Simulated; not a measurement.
# CrB2Mo (Amm2): equation of state

Aim: energy against volume of CrB2Mo in PBEsol, for its equilibrium volume and stiffness.

Everything below comes from runs of the program. Logs are shortened: lines on timing, memory, paths and dates and some standing lists are left out, and cuts for length are marked.

## (1) The crystal as given

Symmetry: Amm2, No. 38, orthorhombic system. The conventional cell has a = 3.010 Å, b = 3.062 Å, c = 8.232 Å, α = 90.00°, β = 90.00°, γ = 90.00°. Around Mo (site symmetry mm2) lie 7 B at 2.28 to 2.36 Å. Around Cr (site symmetry mm2) lie 7 B at 2.23 to 2.50 Å. Around B (site symmetry mm2) lie 2 B at 1.81 Å. B (site symmetry mm2) is surrounded by 2 B at 1.81 Å.

The cell comes from a database or a generator and needn't be the stable form of this composition.

## (2) Equation of state, PBEsol, collinear spin, ferromagnetic start

Potentials or basis: all-electron LAPW, scalar-relativistic.

This step only gathers the single runs of the series.

Results:

* Equilibrium volume: 9.22 Å³/atom
* Bulk modulus at fixed shape and positions: 325 GPa
* Pressure derivative of the bulk modulus: 4.1

Energy against volume, from the lowest point:
```tsv
volume (Å³/atom)	energy (meV/atom)
8.914	10.06
9.103	0.81
9.293	0.00
9.483	6.77
9.672	20.38
9.862	40.14
10.052	65.43
```

Caveat: the cell was scaled at fixed shape and fractional positions, which overstates the stiffness of a crystal with free parameters, most of all of layers and chains; the starting moments weren't kept.

The PBEsol equation of state behind this (4 atoms in its input) needed 6.8 min of wall time on 4 threads of Arm Neoverse V2. The host was shared, so the time is rough. The program was a development build.
